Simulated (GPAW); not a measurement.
## NbRu: relaxation of cell and atoms with PBEsol

NbRu:

```
CELL_PARAMETERS angstrom
3.18400 0.00000 0.00000
0.00000 3.18400 0.00000
0.00000 0.00000 3.18400
ATOMIC_POSITIONS crystal
Ru 0.50000 0.50000 0.50000
Nb 0.00000 0.00000 0.00000
```

| Item | Value |
| --- | --- |
| Program | GPAW 26.7.0 |
| Task | relaxation of cell and atoms |
| Functional | PBEsol |
| Potentials or basis | PAW data sets generated in the run's folder for this functional |
| Cutoff | 600 eV |
| Basis | pw |
| k mesh | 8 × 8 × 8 |
| Occupations | fermi-dirac, width 0.05 eV |
| Spin | no spin polarisation |
| Target pressure | 2 GPa |
| Maxiter | 150 |
| Optimizer | BFGS |
| Fmax | 0.02 eV/Å |
| Max steps | 60 |
| Target pressure | 2 GPa |
| Convergence | density=1e-05 forces=0.0001 |

The relaxed volume is 15.31 Å³/atom and the relaxed cell is a = 3.129 Å, b = 3.129 Å, c = 3.129 Å, α = 90.00°, β = 90.00°, γ = 90.00°. The space group after relaxing (to 0.05 Å) is Pm-3m (No. 221). The energy change on relaxing (the enthalpy is what falls) is -22.4 meV/atom, the ionic steps are 4 and the pressure after relaxing is 2.0 GPa. The band gap on the k mesh is none (metal or under the smearing width).

Step by step:
```tsv
step	energy change (eV)	largest force (eV/Å)	pressure (GPa)	volume (Å³)
1	0.0000	0.0000	-10.24	32.28
2	-0.0385	0.0000	-4.45	31.44
3	-0.0440	0.0000	2.41	30.57
4	-0.0447	0.0000	1.99	30.62
```

Final structure:
```
CELL_PARAMETERS angstrom
3.12858 0.00000 0.00000
0.00000 3.12858 0.00000
0.00000 0.00000 3.12858
ATOMIC_POSITIONS crystal
Ru 0.50000 0.50000 0.50000
Nb 0.00000 0.00000 0.00000
```

Levels at points of the mesh, in eV from the Fermi level:
| k point | band 12 | band 13 | band 14 | band 15 | band 16 | band 17 |
| --- | --- | --- | --- | --- | --- | --- |
| (0.00, 0.00, 0.00) | -2.40 | -2.40 | -2.40 | 0.85 | 0.85 | 3.62 |
| (0.50, 0.00, 0.00) | -2.55 | -2.30 | -2.30 | -1.34 | -0.29 | -0.29 |
| (0.50, 0.50, 0.00) | -4.16 | -0.27 | 0.10 | 1.16 | 1.16 | 1.41 |
| (0.50, 0.50, 0.50) | -3.03 | -3.03 | -3.03 | -0.19 | -0.19 | 3.57 |

It took 83 s on 1 thread of Intel(R) Xeon(R) Platinum 8259CL CPU @ 2.50GHz (Skylake/Cascade Lake) (shared host), peak memory 0.21 GiB.

Caveat: the real-space grid changes only in steps as the cell moves.
